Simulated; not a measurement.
# Hf3N2: relaxation and set-up runs, part 2 of 2

The task: find the equilibrium structure of Hf3N2, then run the references that a scan would need.

DFT PBEsol, scalar-relativistic, plane waves, PAW.

### Step 4. Changed: ecutrho_ratio 12, dispersion d3bjatm, accuracy high, ecutwfc left out

File input.yaml:

```yaml
crystal:
  lattice:
    - [1.596910075, 0.9219764617, 7.7046884497]
    - [-1.596910075, 0.9219764617, 7.7046884497]
    - [0.0, -1.8439529233, 7.7046884497]
  atoms:
    - { symbol: Hf, position: [0.7789586856, 0.7789586856, 0.7789586856] }
    - { symbol: Hf, position: [0.2210413144, 0.2210413144, 0.2210413144] }
    - { symbol: Hf, position: [0.0, 0.0, 0.0] }
    - { symbol: "N", position: [0.6111219959, 0.6111219959, 0.6111219959] }
    - { symbol: "N", position: [0.3888780041, 0.3888780041, 0.3888780041] }
basis:
  ecutrho_ratio: 12
kpoints:
  mp_grid: { grid: [15, 15, 15] }
hamiltonian:
  xc: pbesol
  pseudopotentials: { kind: paw, paw: { folder: soft_1 } }
  dispersion: d3bjatm
scf:
  occupations: { method: gaussian, width: 0.1 }
output:
  forces: true
  eigenvalues: true
  stress: true
accuracy: high
```

On the command line:

```console
> dft run input.yaml --threads 2 --pin off --max-ram 4096MiB --backend cpu --events-out ev --progress --plain --runs-dir out
```

What it wrote (excerpt; [...] marks lines left out):

```text
Warning: <dir> the record states the generating functional pbe (its physics header spells it `PBE`), which answers neither for hamiltonian.xc's functional nor for the pbesol family's — results may be inconsistent (PPs are generated against a specific XC)
[...]
Warning: RAYON_NUM_THREADS=2 ignored (pool sized by the plan → 2); use --threads N
[...]
Pseudopotentials: kind: paw
Pseudopotential: Hf, paw, valence charge 26, recommended cutoff 420 eV (normal), <dir>
Pseudopotential: N, paw, valence charge 5, recommended cutoff 420 eV (normal), <dir>
Functional definition: PBEsol
[...]
Crystal: 5 atoms, lattice volume = 68.062 Å³
Basis set: ecut = 420 eV, 1321 PW (Γ), FFT grids on a1−a3, a2−a3, a3, exchange–correlation on 90×90×216 points (8 copies of the dense FFT grid, shifted against one another)
Bands: 53, of which v1, the nominal top of the filled ones, is band 44 counted from 1 (43 counted from 0)
Symmetry: 12 space group operations
Space group: R-3m (ITA 166), of the structure as read, at distance tolerance 4.1e-5 Å
k-points: 344 of 3375
[...]
SCF iter   1: F=—  HF=-47568.321209 eV  |F-HF|=—  |Δ(HF+E_count)|=         —  Δρ=8.63e-2  dr2=3.91e1  ethr=3.10e-3  ⟨swp⟩=5.3  Hψ=55950  notcnv=0  defer=136
[...]
SCF iter  16: F=-47563.099719 eV  HF=-47563.099719 eV  |F-HF|=2.91e-11  |Δ(HF+E_count)|=  1.02e-10  Δρ=3.17e-7  dr2=3.29e-11  ethr=1.00e-12  ⟨swp⟩=7.4  Hψ=97526  notcnv=0
[...]
SCF converged after 16 iterations
Free energy (F): -47563.099719 eV
[...]
E sigma→0 (E₀):  -47563.095755 eV
Entropy (-TS):   -0.007927 eV (-1.585 meV/atom)
Fermi energy:    20.302891 eV
[...]
--- Forces (eV/Å), atoms counted from 1 ---
  atom   1  Hf    -0.00000000    -0.00000000    -0.00380034
  atom   2  Hf     0.00000000     0.00000000     0.00380034
  atom   3  Hf    -0.00000000     0.00000000     0.00000000
  atom   4  N      0.00000000     0.00000000     0.00309593
  atom   5  N     -0.00000000    -0.00000000    -0.00309593
[...]
--- Stress (GPa, compression-positive) ---
       -4.040675       0.000000       0.000000
        0.000000      -4.040675       0.000000
        0.000000       0.000000      -4.016898
  P = ⅓ Tr σ = -4.0327 GPa (-40.327 kbar)
--- Band table (eV; the first three rows and the last of 344) ---
[...]
```

Run time: 1.9 min. Hardware: 2 threads of Arm Neoverse N1, shared host; peak memory 1.2 GiB.

| run | ending | energy change | pressure (GPa) | gap (eV) | force (eV/Å) | cycles | time |
| --- | --- | --- | --- | --- | --- | --- | --- |
| step 3 | converged | 0 | 0.0 | 0.00 | 0.00 | - | 15 min |
| variant | converged | -376.0 meV/atom (dispersion and other settings together) | -4.0 | 0.00 | 0.00 | 16 | 1.9 min |

Changing the numerical grids, dispersion term, accuracy level and cutoff moves the energy by -376.0 meV/atom, and the pressure goes from 0.0 to -4.0 GPa.

### Step 5. The zero of the map

File input.yaml:

```yaml
crystal:
  lattice:
    - [1.596910075, 0.9219764617, 7.7046884497]
    - [-1.596910075, 0.9219764617, 7.7046884497]
    - [0.0, -1.8439529233, 7.7046884497]
  atoms:
    - { symbol: Hf, position: [0.7789586856, 0.7789586856, 0.7789586856] }
    - { symbol: Hf, position: [0.2210413144, 0.2210413144, 0.2210413144] }
    - { symbol: Hf, position: [0.0, 0.0, 0.0] }
    - { symbol: "N", position: [0.6111219959, 0.6111219959, 0.6111219959] }
    - { symbol: "N", position: [0.3888780041, 0.3888780041, 0.3888780041] }
basis:
  ecutwfc: 520.0
kpoints:
  mp_grid: { grid: [15, 15, 15] }
hamiltonian:
  xc: pbesol
  pseudopotentials: { kind: paw, paw: { folder: soft_1 } }
scf:
  occupations: { method: gaussian, width: 0.15 }
output:
  forces: true
  stress: true
  eigenvalues: true
```

On the command line:

```console
> dft run input.yaml --threads 2 --pin off --max-ram 4096MiB --backend cpu --events-out ev --progress --plain --runs-dir out
```

What it wrote (excerpt; [...] marks lines left out):

```text
Warning: <dir> the record states the generating functional pbe (its physics header spells it `PBE`), which answers neither for hamiltonian.xc's functional nor for the pbesol family's — results may be inconsistent (PPs are generated against a specific XC)
[...]
Warning: RAYON_NUM_THREADS=2 ignored (pool sized by the plan → 2); use --threads N
[...]
[... 4 set-up lines as earlier in the session ...]
[...]
Crystal: 5 atoms, lattice volume = 68.062 Å³
Basis set: ecut = 520 eV, 1793 PW (Γ), FFT grids on a1−a3, a2−a3, a3, exchange–correlation on 48×48×120 points (8 copies of the dense FFT grid, shifted against one another)
Bands: 53, of which v1, the nominal top of the filled ones, is band 44 counted from 1 (43 counted from 0)
[... 2 set-up lines as earlier in the session ...]
k-points: 344 of 3375
[...]
SCF iter   1: F=—  HF=-47566.444410 eV  |F-HF|=—  |Δ(HF+E_count)|=         —  Δρ=8.63e-2  dr2=3.91e1  ethr=3.10e-3  ⟨swp⟩=5.1  Hψ=55295  notcnv=0  defer=36
[...]
SCF iter  13: F=-47561.224924 eV  HF=-47561.224924 eV  |F-HF|=1.46e-8  |Δ(HF+E_count)|=   5.46e-8  Δρ=7.59e-6  dr2=2.69e-8  ethr=1.14e-10  ⟨swp⟩=12.2  Hψ=94890  notcnv=0
[...]
SCF converged after 13 iterations
Free energy (F): -47561.224924 eV
[...]
E sigma→0 (E₀):  -47561.215833 eV
Entropy (-TS):   -0.018183 eV (-3.637 meV/atom)
Fermi energy:    20.306570 eV
[...]
--- Forces (eV/Å), atoms counted from 1 ---
  atom   1  Hf     0.00000000    -0.00000000    -0.00723393
  atom   2  Hf     0.00000000     0.00000000     0.00723393
  atom   3  Hf     0.00000000     0.00000000     0.00000000
  atom   4  N      0.00000000    -0.00000000    -0.00208884
  atom   5  N     -0.00000000     0.00000000     0.00208884
[...]
--- Stress (GPa, compression-positive) ---
       -0.020453       0.000000       0.000000
        0.000000      -0.020453       0.000000
        0.000000       0.000000       0.016748
  P = ⅓ Tr σ = -0.0081 GPa (-0.081 kbar)
--- Band table (eV; the first three rows and the last of 344) ---
[...]
```

Run time: 2.1 min. Hardware: 2 threads of Arm Neoverse N1, shared host; peak memory 1.2 GiB.

### Step 6. A run with other settings

input.yaml: that of step 5 with these lines changed.

```diff
@@ -6,3 +6,3 @@
   atoms:
-    - { symbol: Hf, position: [0.7789586856, 0.7789586856, 0.7789586856] }
+    - { symbol: Hf, position: [0.7789586856, 0.7789586856, 0.7789586856], spin: 2.0 }
     - { symbol: Hf, position: [0.2210413144, 0.2210413144, 0.2210413144] }
@@ -20,5 +20,6 @@
   occupations: { method: gaussian, width: 0.15 }
+  max_iter: 75
 output:
   forces: true
+  eigenvalues: true
   stress: true
-  eigenvalues: true
```

On the command line:

```console
> dft run input.yaml --threads 2 --pin off --max-ram 4096MiB --backend cpu --events-out ev --progress --plain --runs-dir out
```

What it wrote:

```text
Error: inconsistent input (magnetization.spin_polarized): false but per-atom `spin:`, `per_species`, `initial_magnetization`, `magnetic_field`, or `spin_locking` is set
```

Run time: 0.04 s. Hardware: 2 threads of Arm Neoverse N1, shared host; peak memory 0.03 GiB.

### Step 7. What went wrong

The run ended at the input check. The line that matters: «inconsistent input (magnetization.spin_polarized): false but per-atom `spin:`, `per_species`, `initial_magnetization`, `magnetic_field`, or `spin_locking` is set»

Starting moments are given, but spin polarisation is off.

Remedy: make the spin settings agree.

### Step 8. Reference run

input.yaml: that of step 5 with these lines changed.

```diff
@@ -24 +24,5 @@
   eigenvalues: true
+  write_density: true
+  write_potential: true
+  elf: true
+  volumetric_format: npy
```

On the command line:

```console
> dft run input.yaml --threads 2 --pin off --max-ram 4096MiB --backend cpu --events-out ev --progress --plain --runs-dir out
```

What it wrote:

```text
[... 41 lines left out ...]
SCF 1 converged in 13 iterations: F = -47561.224924 eV  dr2 = 2.69e-8
SCF converged after 13 iterations
Free energy (F): -47561.224924 eV
Harris-Foulkes:  -47561.224924 eV  (|F-HF|=1.46e-8)
Internal energy: -47561.206741 eV  (E = F + TS)
E sigma→0 (E₀):  -47561.215833 eV
Entropy (-TS):   -0.018183 eV (-3.637 meV/atom)
Fermi energy:    20.306570 eV
--- Per-component energies (eV) ---
  E_band       = 235.417800
  E_kinetic    = 1485.468269
  E_local      = -18294.146840  (includes V_loc(G=0)·N_el)
  E_nonlocal   = 272.727992
  E_hartree    = 8961.439717
  E_xc         = -914.069249
  E_vxc        = -917.365223  (∫ρ·V_xc dr)
  E_paw        = -22979.097482  (= ΣΔE_a)
  E_vpaw       = -234.147529  (= ΣTr[D̂ρ^β])
  E_aug_tail   = 0.000151  (compensation charges beyond the density's cutoff)
  E_ewald      = -16097.338666
  E_core_change = 3.809366  (= ΣΔE_core)
  E_smearing   = -0.018183  (= −TS)
  E_closure    = -0.000000  (closes the sum)
  Σ components = -47561.224924   (vs F -47561.224924, Δ=0.00e0)
--- Forces (eV/Å), atoms counted from 1 ---
  atom   1  Hf     0.00000000    -0.00000000    -0.00723409
  atom   2  Hf     0.00000000     0.00000000     0.00723409
  atom   3  Hf     0.00000000     0.00000000     0.00000000
  atom   4  N      0.00000000    -0.00000000    -0.00208908
  atom   5  N     -0.00000000     0.00000000     0.00208908
  max |Σ_I F_I| component: 1.45e-18 eV/Å
--- Stress (GPa, compression-positive) ---
       -0.020454       0.000000       0.000000
        0.000000      -0.020454       0.000000
        0.000000       0.000000       0.016749
  P = ⅓ Tr σ = -0.0081 GPa (-0.081 kbar)
--- Band table (eV; the first three rows and the last of 344) ---
  k-point 0: bands = ["-42.1329", "-41.3298", "-41.2940", "-11.1328", "-10.5962", "-10.5962", "-10.3551", "-9.7994", "-9.7390", "-9.7390", "-9.6726", "-9.6726", "3.7492", "5.2064", "7.9519", "7.9519", "7.9541", "8.0035", "8.0081", "8.0081", "8.0342", "8.7424", "8.7532", "8.7532", "8.7605", "8.7606", "8.7606", "8.7727", "8.7829", "8.7985", "8.7985", "8.8091", "8.8091", "8.8379", "8.8398", "12.3943", "14.9579", "14.9579", "15.1628", "16.7146", "16.7146", "17.3238", "20.7394", "20.8348", "21.0529", "21.0529", "22.2083", "22.2083", "22.4454", "22.4454", "23.1393", "24.0551", "24.6366"]
  k-point 1: bands = ["-42.1310", "-41.3278", "-41.2927", "-11.1245", "-10.6375", "-10.6035", "-10.3372", "-9.8158", "-9.7525", "-9.7466", "-9.7025", "-9.6776", "3.8197", "5.1934", "7.9530", "7.9539", "7.9562", "8.0042", "8.0063", "8.0077", "8.0309", "8.7450", "8.7520", "8.7545", "8.7598", "8.7621", "8.7622", "8.7748", "8.7854", "8.7974", "8.7978", "8.8082", "8.8088", "8.8353", "8.8370", "12.5155", "14.6979", "14.9949", "15.4486", "16.2452", "16.6553", "17.6172", "20.1488", "20.9042", "21.1510", "21.2664", "22.0809", "22.0871", "22.8138", "22.8406", "23.3152", "23.9167", "24.6500"]
  k-point 2: bands = ["-42.1259", "-41.3222", "-41.2890", "-11.1009", "-10.7427", "-10.6240", "-10.2977", "-9.8768", "-9.7962", "-9.7679", "-9.7644", "-9.6917", "4.0165", "5.1550", "7.9568", "7.9593", "7.9624", "7.9993", "8.0064", "8.0078", "8.0219", "8.7494", "8.7521", "8.7583", "8.7599", "8.7664", "8.7666", "8.7790", "8.7893", "8.7960", "8.7969", "8.8062", "8.8070", "8.8279", "8.8298", "12.8571", "14.4412", "15.0891", "15.4532", "15.7928", "16.5017", "17.9202", "19.4412", "20.5913", "21.4392", "21.5576", "22.1937", "22.2771", "22.9133", "23.5124", "23.5694", "24.2752", "24.4970"]
  k-point 343: bands = ["-42.1310", "-41.3285", "-41.2920", "-11.1625", "-10.6332", "-10.6036", "-10.1876", "-9.9335", "-9.7553", "-9.7451", "-9.7005", "-9.6790", "3.8923", "5.1062", "7.9532", "7.9539", "7.9546", "7.9980", "8.0060", "8.0077", "8.0309", "8.7399", "8.7494", "8.7561", "8.7566", "8.7592", "8.7604", "8.7618", "8.7981", "8.7998", "8.8032", "8.8062", "8.8170", "8.8353", "8.8370", "12.7921", "14.2331", "15.0309", "15.2578", "16.3854", "16.5773", "18.5284", "19.5163", "20.4945", "20.8712", "21.7805", "22.0449", "22.9305", "22.9457", "23.3334", "23.6115", "23.6907", "23.7396"]
```

It took 2.7 min on 2 threads of Arm Neoverse N1, shared host; peak memory 1.2 GiB.

Axes a, b and c in the maps are those of this run's conventional cell (a, b, c = 3.194, 3.194, 23.114 Å).

Density in a lattice plane of the grid's cell (edges 3.19 and 23.11 Å, at 0.000 of the third edge), which holds Hf and N.

Ten even steps from '0' (0.13 e/Å³) to '9' (59.62 e/Å³):
```
000000
000000
000000
200000
000000
000000
000000
000000
000000
000000
000000
000000
000000
000000
000000
200000
000000
000000
000000
910001
```
Columns run along the first of these edges and rows up along the second, over one cell in 6 and 20 even steps from the bottom left corner. Atoms in the plane (fractional): Hf at (0.00, 0.78), Hf at (0.00, 0.22), Hf at (0.00, 0.00), N at (1.00, 0.61), N at (0.00, 0.39).

ELF in the same plane.

Ten even steps from '0' (0.11) to '9' (0.84):
```
005750
610201
861016
970407
840404
111111
840204
294049
201310
763236
201310
294049
840204
111111
840404
970407
861016
610201
005750
991019
```
Columns run along the first of these edges and rows up along the second, over one cell in 6 and 20 even steps from the bottom left corner. Atoms in the plane (fractional): Hf at (0.00, 0.78), Hf at (0.00, 0.22), Hf at (0.00, 0.00), N at (1.00, 0.61), N at (0.00, 0.39).

Both are smooth fields of the valence electrons: close to the nuclei they are not physical.

Outside the cores ELF peaks at 0.83 between the atoms, 1.9 Å from Hf; 0.82 in the shell around N, 0.7 Å from N.

### Step 9. Variant: mp_grid.grid [19, 19, 19]

input.yaml: that of step 8 with these lines changed.

```diff
@@ -14,3 +14,3 @@
 kpoints:
-  mp_grid: { grid: [15, 15, 15] }
+  mp_grid: { grid: [19, 19, 19] }
 hamiltonian:
@@ -22,7 +22,3 @@
   forces: true
+  eigenvalues: true
   stress: true
-  eigenvalues: true
-  write_density: true
-  write_potential: true
-  elf: true
-  volumetric_format: npy
```

On the command line:

```console
> dft run input.yaml --threads 2 --pin off --max-ram 4096MiB --backend cpu --events-out ev --progress --plain --runs-dir out
```

What it wrote (excerpt; [...] marks lines left out):

```text
Warning: <dir> the record states the generating functional pbe (its physics header spells it `PBE`), which answers neither for hamiltonian.xc's functional nor for the pbesol family's — results may be inconsistent (PPs are generated against a specific XC)
[...]
Warning: RAYON_NUM_THREADS=2 ignored (pool sized by the plan → 2); use --threads N
[...]
[... 4 set-up lines as earlier in the session ...]
[...]
Crystal: 5 atoms, lattice volume = 68.062 Å³
Basis set: ecut = 520 eV, 1793 PW (Γ), FFT grids on a1−a3, a2−a3, a3, exchange–correlation on 48×48×120 points (8 copies of the dense FFT grid, shifted against one another)
Bands: 53, of which v1, the nominal top of the filled ones, is band 44 counted from 1 (43 counted from 0)
[... 2 set-up lines as earlier in the session ...]
k-points: 670 of 6859
[...]
SCF iter   1: F=—  HF=-47566.445056 eV  |F-HF|=—  |Δ(HF+E_count)|=         —  Δρ=8.63e-2  dr2=3.91e1  ethr=3.10e-3  ⟨swp⟩=5.0  Hψ=107646  notcnv=0  defer=58
[...]
SCF iter  13: F=-47561.224839 eV  HF=-47561.224839 eV  |F-HF|=1.54e-8  |Δ(HF+E_count)|=   5.43e-8  Δρ=7.66e-6  dr2=2.76e-8  ethr=1.14e-10  ⟨swp⟩=12.2  Hψ=186808  notcnv=0
[...]
SCF converged after 13 iterations
Free energy (F): -47561.224839 eV
[...]
E sigma→0 (E₀):  -47561.215759 eV
Entropy (-TS):   -0.018160 eV (-3.632 meV/atom)
Fermi energy:    20.308135 eV
[...]
--- Forces (eV/Å), atoms counted from 1 ---
  atom   1  Hf    -0.00000000    -0.00000000    -0.00769856
  atom   2  Hf     0.00000000     0.00000000     0.00769856
  atom   3  Hf     0.00000000     0.00000000    -0.00000000
  atom   4  N      0.00000000    -0.00000000    -0.00365659
  atom   5  N      0.00000000     0.00000000     0.00365659
[...]
--- Stress (GPa, compression-positive) ---
       -0.017365       0.000000       0.000000
        0.000000      -0.017365       0.000000
        0.000000       0.000000       0.017393
  P = ⅓ Tr σ = -0.0058 GPa (-0.058 kbar)
--- Band table (eV; the first three rows and the last of 670) ---
[...]
```

It took 3.9 min on 2 threads of Arm Neoverse N1, shared host; peak memory 2 GiB.

| run | ending | energy change | pressure (GPa) | gap (eV) | force (eV/Å) | cycles | time |
| --- | --- | --- | --- | --- | --- | --- | --- |
| step 8 | converged | 0 | 0.0 | 0.00 | 0.01 | 13 | 2.7 min |
| variant | converged | 0.0 meV/atom | 0.0 | 0.00 | 0.01 | 13 | 3.9 min |

Changing the k-point mesh hardly moves the energy: 0.0 meV/atom.

### Step 10. What came out

The summary covers parts 1 to 2. Changes of volume or cell count from the first structure of part 1.

```
                                                                                               quantity                                                                        value
                                                                            relaxed cell (conventional)  a = 3.194 Å, b = 3.194 Å, c = 23.114 Å, α = 90.00°, β = 90.00°, γ = 120.00°
                                                                                   space group (0.01 Å)                                                               R-3m (No. 166)
                                                                                                 volume                                                                13.61 Å³/atom
                                                                                        gap on the mesh                                                                 none (metal)
step 4, run with ecutrho_ratio 12, dispersion d3bjatm, accuracy high, ecutwfc left out (against step 3)                      -376.0 meV/atom; the pressure goes from 0.0 to -4.0 GPa
                                                     step 6, run with starting moments (against step 5)                                                                      refused
                                            step 9, run with mp_grid.grid [19, 19, 19] (against step 8)                                                                 0.0 meV/atom
```

In words: Relaxation lowered the volume by 1.0 %. Spin-orbit coupling is left out for Hf.
